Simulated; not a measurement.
input.yaml

```yaml
crystal:
  lattice:
    - [4.033898322, 0.0, 0.0]
    - [0.0, 4.033898322, 0.0]
    - [0.0, 0.0, 4.033898322]
  atoms:
    - { symbol: Ti, position: [0.0, 0.5, 0.5] }
    - { symbol: Ti, position: [0.5, 0.0, 0.5] }
    - { symbol: Ti, position: [0.5, 0.5, 0.0] }
    - { symbol: Hg, position: [0.0, 0.0, 0.0] }
basis:
  ecutwfc: 420
kpoints:
  mp_grid: { grid: [10, 10, 10] }
hamiltonian:
  xc: pbesol
scf:
  occupations: { method: gaussian, width: 0.1 }
output:
  forces: true
  stress: true
  eigenvalues: true
  populations: true
```

Command:
```bash
dft run input.yaml --threads 1 --pin off --max-ram 1331MiB --backend cpu --events-out ev --progress --plain --runs-dir out
```

Theory: DFT PBEsol, scalar-relativistic, plane waves, PAW.

Part of what the program printed, abridged:

```
Pseudopotentials: kind: paw
Pseudopotential: Ti, paw, valence charge 12, recommended cutoff 420 eV (normal)
Pseudopotential: Hg, paw, valence charge 20, recommended cutoff 420 eV (normal)
Functional definition: PBEsol
Crystal: 4 atoms, lattice volume = 65.641 Å³
Basis set: ecut = 420 eV, 1309 PW (Γ), exchange–correlation on 54×54×54 points (8 copies of the dense FFT grid, shifted against one another)
Bands: 34, of which v1, the nominal top of the filled ones, is band 28 counted from 1 (27 counted from 0)
Symmetry: 48 space group operations
Space group: Pm-3m (ITA 221), of the structure as read, at distance tolerance 4.0e-5 Å
k-points: 56 of 1000
Initial density: superposition of atomic densities (neutral atoms: chi_scale 0, normalization atom), corrected by the library's trained network
Initial wavefunctions: pseudopotential atomic-orbital guess
Functional: x = pbesol(κ = 0.804, μ = 0.12345679), c = pbesol(β = 0.046)
SCF iter   1: F=—  HF=-21090.195270 eV  |F-HF|=—  |Δ(HF+E_count)|=         —  Δρ=7.54e-3  dr2=3.74e-2  ethr=1.77e-3  ⟨swp⟩=3.4  Hψ=5784  notcnv=0
SCF iter   2: F=—  HF=-21090.186963 eV  |F-HF|=—  |Δ(HF+E_count)|=   8.31e-3  Δρ=3.42e-3  dr2=1.02e-2  ethr=6.68e-5  ⟨swp⟩=2.0  Hψ=2866  notcnv=0  defer=62
SCF iter   3: F=—  HF=-21090.183960 eV  |F-HF|=—  |Δ(HF+E_count)|=   3.00e-3  Δρ=8.98e-4  dr2=1.08e-3  ethr=1.83e-5  ⟨swp⟩=2.0  Hψ=2181  notcnv=0  defer=62
SCF iter   4: F=—  HF=-21090.183619 eV  |F-HF|=—  |Δ(HF+E_count)|=   3.41e-4  Δρ=2.08e-4  dr2=5.15e-5  ethr=1.93e-6  ⟨swp⟩=2.0  Hψ=2171  notcnv=0  defer=62
SCF iter   5: F=—  HF=-21090.183528 eV  |F-HF|=—  |Δ(HF+E_count)|=   9.12e-5  Δρ=3.62e-5  dr2=9.05e-7  ethr=9.20e-8  ⟨swp⟩=2.0  Hψ=2219  notcnv=0  defer=61
SCF iter   6: F=-21090.183528 eV  HF=-21090.183528 eV  |F-HF|=2.08e-8  |Δ(HF+E_count)|=   8.20e-9  Δρ=8.81e-6  dr2=4.38e-8  ethr=1.79e-10  ⟨swp⟩=7.7  Hψ=7320  notcnv=0
SCF 1 converged in 6 iterations: F = -21090.183528 eV  dr2 = 4.38e-8
SCF converged after 6 iterations
Free energy (F): -21090.183528 eV
Harris-Foulkes:  -21090.183528 eV  (|F-HF|=2.08e-8)
Internal energy: -21090.163023 eV  (E = F + TS)
E sigma→0 (E₀):  -21090.173275 eV
Entropy (-TS):   -0.020505 eV (-5.126 meV/atom)
Fermi energy:    16.309194 eV
--- Per-component energies (eV) ---
  E_band       = -733.538050
  E_kinetic    = 1427.712175
  E_local      = -4583.769463  (includes V_loc(G=0)·N_el)
  E_nonlocal   = 100.472466
  E_hartree    = 1952.893167
  E_xc         = -513.785955
  E_vxc        = -632.596049  (∫ρ·V_xc dr)
  E_paw        = -12865.634385  (= ΣΔE_a)
  E_vpaw       = -951.141913  (= ΣTr[D̂ρ^β])
  E_aug_tail   = 0.001281  (compensation charges beyond the density's cutoff)
  E_ewald      = -6608.799112
  E_core_change = 0.746804  (= ΣΔE_core)
  E_smearing   = -0.020505  (= −TS)
--- Forces (eV/Å), atoms counted from 1 ---
  atom   1  Ti     0.00000000     0.00000000     0.00000000
  atom   2  Ti     0.00000000     0.00000000     0.00000000
  atom   3  Ti     0.00000000     0.00000000     0.00000000
  atom   4  Hg     0.00000000     0.00000000     0.00000000
--- Stress (GPa, compression-positive) ---
        4.429714       0.000000       0.000000
        0.000000       4.429714       0.000000
        0.000000       0.000000       4.429714
  P = ⅓ Tr σ = 4.4297 GPa (44.297 kbar)
--- Band table (eV; the first three rows and the last of 56) ---
  k-point 0: bands = ["-99.3863", "-47.7263", "-47.7263", "-47.7263", "-40.0613", "-39.9040", "-39.9040", "-16.6363", "-16.6363", "-16.6363", "-16.3526", "-16.3526", "-16.3526", "-16.0581", "-16.0581", "-16.0581", "7.8758", "8.2135", "8.2135", "8.5321", "8.5321", "8.5321", "13.1348", "15.6375", "15.6375", "15.6375", "15.9545", "15.9545", "18.1378", "18.1378", "18.1378", "18.6410", "18.6410", "18.6410"]
  k-point 1: bands = ["-99.3863", "-47.7264", "-47.7263", "-47.7263", "-40.0578", "-39.9073", "-39.9039", "-16.6288", "-16.6288", "-16.6259", "-16.3553", "-16.3553", "-16.3540", "-16.0722", "-16.0636", "-16.0636", "7.9793", "8.2341", "8.2600", "8.5388", "8.5485", "8.5485", "13.1904", "15.6326", "15.6358", "15.6358", "15.7215", "16.0158", "17.6857", "17.6857", "17.9068", "18.6086", "19.0144", "19.0144"]
  k-point 2: bands = ["-99.3863", "-47.7266", "-47.7263", "-47.7263", "-40.0478", "-39.9170", "-39.9038", "-16.6079", "-16.6079", "-16.5959", "-16.3636", "-16.3636", "-16.3576", "-16.1120", "-16.0781", "-16.0781", "8.1999", "8.2883", "8.4725", "8.5563", "8.5920", "8.5920", "13.3064", "15.0487", "15.6003", "15.6003", "15.6192", "16.1969", "17.2166", "17.2166", "17.5493", "18.5254", "19.0863", "19.0863"]
  k-point 55: bands = ["-99.3863", "-47.7269", "-47.7269", "-47.7269", "-39.9551", "-39.9551", "-39.9551", "-16.7292", "-16.6524", "-16.6524", "-16.6524", "-16.1708", "-16.1708", "-16.1708", "-16.0140", "-16.0140", "8.3344", "8.3344", "8.3344", "8.9808", "8.9808", "10.4323", "15.0708", "15.0708", "15.0708", "15.6868", "15.6868", "15.6868", "16.9587", "16.9587", "16.9587", "17.1568", "18.6200", "18.6200"]
--- Löwdin populations: 4 sites ---
  site symbol q [e]
     0     Ti     12.0280
     1     Ti     12.0280
     2     Ti     12.0280
     3     Hg     18.9677
  spilling = 0.016932 (of n_electrons = 56.000000)
```

The run converged.

Spin–orbit coupling is left out, which can shift energies with elements as heavy as these.

Cost: the PBEsol single point behind this (4 atoms in its input) took 3.7 s of wall time on one thread (processor not recorded). The program was a development build.
